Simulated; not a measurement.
## MgAu: one input, then a changed one

The cell is COD entry 9008804, as deposited and not checked against the literature; nothing was relaxed.

First run: DFT, PBE, PAW with the program's default frozen-core files, scalar-relativistic.

Command: `dft run input.yaml --threads 1 --pin off --max-ram 2048MiB --backend cpu --events-out ev --progress --plain --runs-dir out` The run took about 14 s on 1 thread of a shared machine.

```yaml
crystal:
  lattice:
    - [3.259, 0.0, 0.0]
    - [0.0, 3.259, 0.0]
    - [0.0, 0.0, 3.259]
  atoms:
    - { symbol: Mg, position: [0.5, 0.5, 0.5] }
    - { symbol: Au, position: [0.0, 0.0, 0.0] }
kpoints:
  mp_grid: { grid: [13, 13, 13] }
  band_path:
    path:
      - [0.0, 0.0, 0.0]
      - [0.0, 0.5, 0.0]
      - [0.5, 0.5, 0.0]
      - [0.0, 0.0, 0.0]
      - [0.5, 0.5, 0.5]
      - [0.0, 0.5, 0.0]
      - [0.5, 0.5, 0.5]
      - [0.5, 0.5, 0.0]
    npoints: 14
scf:
  occupations: { method: fermi_dirac, width: 0.05 }
hamiltonian:
  xc: pbe
  pseudopotentials: { kind: paw }
output:
  forces: true
  stress: true
  eigenvalues: true
  efg: { contact_densities: true }
  populations: true
  bader: true
  dos: { projected: true, de: 0.2, e_range: [-14, 8] }
  write_density: true
  write_potential: true
  elf: true
  volumetric_format: npy
```

Result: converged; pressure 3.79 GPa; 6 SCF iterations.

No spin–orbit coupling, which matters for the heavy atoms here.

The input is then changed:

```diff
@@ -8,5 +8,5 @@
     - { symbol: Au, position: [0.0, 0.0, 0.0] }
 kpoints:
-  mp_grid: { grid: [13, 13, 13] }
+  mp_grid: { grid: [13, 13, 13], shift: [0.5, 0.5, 0.5] }
   band_path:
     path:
@@ -22,6 +22,7 @@
 scf:
   occupations: { method: fermi_dirac, width: 0.05 }
+  algorithm: density_mixing
 hamiltonian:
-  xc: pbe
+  xc: revpbe
   pseudopotentials: { kind: paw }
 output:
@@ -31,9 +32,3 @@
   efg: { contact_densities: true }
   populations: true
-  bader: true
-  dos: { projected: true, de: 0.2, e_range: [-14, 8] }
-  write_density: true
-  write_potential: true
-  elf: true
-  volumetric_format: npy
```

**Question.** What does the second run give?

**Answer.** It converged; pressure 6.13 GPa; 6 SCF iterations.

The results part of its log:

```
SCF 1 converged in 6 iterations: F = -15086.414177 eV  dr2 = 1.21e-8
  greatest PAW one-centre occupation: 1.000 electrons in one spin orbital (limit 2), on the Mg atom at site 0 (counted from 0), in its partial waves of l = 0
NSCF: frozen V_eff on 99 k-points
SCF converged after 6 iterations
Free energy (F): -15086.414177 eV
Harris-Foulkes:  -15086.414177 eV  (|F-HF|=4.06e-9)
Internal energy: -15086.409539 eV  (E = F + TS)
E sigma→0 (E₀):  -15086.411858 eV
Entropy (-TS):   -0.004637 eV (-2.319 meV/atom)
Fermi energy:    14.468858 eV
--- Per-component energies (eV) ---
  E_band       = -604.627644
  E_kinetic    = 682.147046
  E_local      = -3455.358531  (includes V_loc(G=0)·N_el)
  E_nonlocal   = 166.462912
  E_hartree    = 1351.897030
  E_xc         = -258.927629
  E_vxc        = -314.797524  (∫ρ·V_xc dr)
  E_paw        = -10009.716811  (= ΣΔE_a)
  E_vpaw       = -386.882994  (= ΣTr[D̂ρ^β])
  E_aug_tail   = 0.001435  (compensation charges beyond the density's cutoff)
  E_ewald      = -3562.862453
  E_core_change = -0.052539  (= ΣΔE_core)
  E_smearing   = -0.004637  (= −TS)
  E_closure    = 0.000000  (closes the sum)
  Σ components = -15086.414177   (vs F -15086.414177, Δ=0.00e0)
--- Forces (eV/Å), atoms counted from 1 ---
  atom   1  Mg     0.00000000     0.00000000    -0.00000000
  atom   2  Au    -0.00000000     0.00000000     0.00000000
  max |Σ_I F_I| component: 4.21e-30 eV/Å
--- Stress (GPa, compression-positive) ---
        6.131479       0.000000       0.000000
        0.000000       6.131479       0.000000
        0.000000       0.000000       6.131479
  P = ⅓ Tr σ = 6.1315 GPa (61.315 kbar)
--- PAW observables at the nuclei: V_zz in 10²¹ V/m², potentials from the cell's mean, atoms counted from 1 ---
  atom   1  Mg V_zz =    -0.000000   η = 0.0000   by run symmetry: forbidden
            electrostatic potential = -1110.099816 V   contact ρ = 7805.711338 e/Å³
  atom   2  Au V_zz =    -0.000000   η = 0.0000   by run symmetry: forbidden
            electrostatic potential = -16453.783395 V   contact ρ = 13086428.567891 e/Å³
--- Band table (eV; the first three rows and the last of 84) ---
  k-point 0: bands = ["-91.6191", "-61.4277", "-43.0524", "-43.0524", "-43.0524", "-28.0371", "-28.0370", "-28.0370", "5.4193", "8.6727", "8.6727", "10.3961", "10.4000", "10.4000", "19.7476", "19.7525", "19.7525", "23.6097", "23.6097"]
  k-point 1: bands = ["-91.6190", "-61.4277", "-43.0552", "-43.0522", "-43.0522", "-28.0386", "-28.0369", "-28.0369", "5.6084", "8.7030", "8.7629", "10.3099", "10.3125", "10.4088", "18.4033", "19.9951", "19.9972", "23.4511", "24.2569"]
  k-point 2: bands = ["-91.6189", "-61.4275", "-43.0602", "-43.0518", "-43.0518", "-28.0415", "-28.0368", "-28.0368", "5.9705", "8.7576", "8.9361", "10.1631", "10.1639", "10.4262", "16.7826", "20.4472", "20.4534", "23.1775", "24.6489"]
  k-point 83: bands = ["-91.6176", "-61.4256", "-43.0733", "-43.0733", "-43.0733", "-28.0487", "-28.0487", "-28.0487", "8.5544", "8.5544", "8.5544", "11.1924", "11.1924", "16.4680", "16.4680", "16.4680", "17.0886", "19.4200", "20.5600"]
--- Löwdin populations: 2 sites ---
  site symbol       q [e]
     0     Mg      9.0887
     1     Au     19.3318
  spilling = 0.019984 (of n_electrons = 29.000000)
```
